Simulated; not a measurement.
**Band structure of LaPd₃**

```
La Pd
1.0
     4.22800    0.00000    0.00000
     0.00000    4.22800    0.00000
     0.00000    0.00000    4.22800
La Pd
1 3
Direct
  0.00000 0.00000 0.00000
  0.00000 0.50000 0.50000
  0.50000 0.00000 0.50000
  0.50000 0.50000 0.00000
```

Atoms are numbered in the order listed.

The conventional cell has a = 4.228 Å, b = 4.228 Å, c = 4.228 Å, α = 90.00°, β = 90.00°, γ = 90.00°. La (atom 1) has 12 Pd at 2.99 Å as nearest neighbours. Pd (atom 2) is surrounded by 4 La at 2.99 Å and 8 Pd at 2.99 Å.

The cell comes from COD entry 1523422, which wasn't checked; take it as a given geometry.

Spin polarisation is left out, and whether a magnetic state lies lower isn't shown here.

Spin–orbit coupling is left out, though it moves levels of the heavy atoms by tenths of an eV or more.

These are results of DFT, PBEsol, all-electron LAPW, scalar-relativistic, not measurements.

Sampling and basis: a Γ-centred 9×9×9 k mesh, Fermi–Dirac smearing of 0.03 eV, basis error target 1 meV/atom, no spin polarisation.

Points in fractions of the reciprocal vectors of this cell: Γ (0, 0, 0), X (0, 0.5, 0), M (0.5, 0.5, 0), R (0.5, 0.5, 0.5). The path runs Γ–X–M–Γ–R–X–R–M. Energies are in eV from the Fermi level; (×n) counts levels within 4 meV of each other, which need not be degenerate by symmetry.

Is there a gap?

none: with an odd electron count and no spin polarisation the bands can't all be full, a metal in this set-up (in compounds, spin order or a distortion in a larger cell can open a gap).

List the levels between -5 and 3 eV at the symmetry points.


Γ: -4.61 (×2), -4.05 (×3), -3.84, -2.27 (×3), -1.12 (×2), -0.72, -0.30 (×3), 2.68 (×3)
X: -3.67, -3.52, -3.44, -3.31, -3.27, -3.02, -2.53 (×2), -2.52 (×2), -1.78, -1.71 (×2), -1.37, -1.18, -1.04, -0.29, 2.07 (×2), 2.64
M: -3.21 (×2), -3.06, -2.81, -2.65, -2.56 (×2), -2.39, -2.20, -2.17 (×2), -2.05, -1.86, -1.70 (×2), -1.37, -0.58, 2.03 (×2), 2.99 (×2)
R: -4.39 (×3), -3.54, -2.69 (×3), -2.12 (×3), -2.03 (×2), -0.58 (×3), 0.37, 2.25 (×3), 2.63 (×3)

The run behind this (4 atoms in its input) took 38 s of wall time on one thread of Intel Xeon 6975P-C (Granite Rapids), with a peak memory of 0.57 GiB. Command: `dft run input.yaml --threads 1 --pin off --max-ram 4096MiB --backend cpu --events-out ev --progress --plain --runs-dir out`. The host was shared with other jobs. The program was a development build.
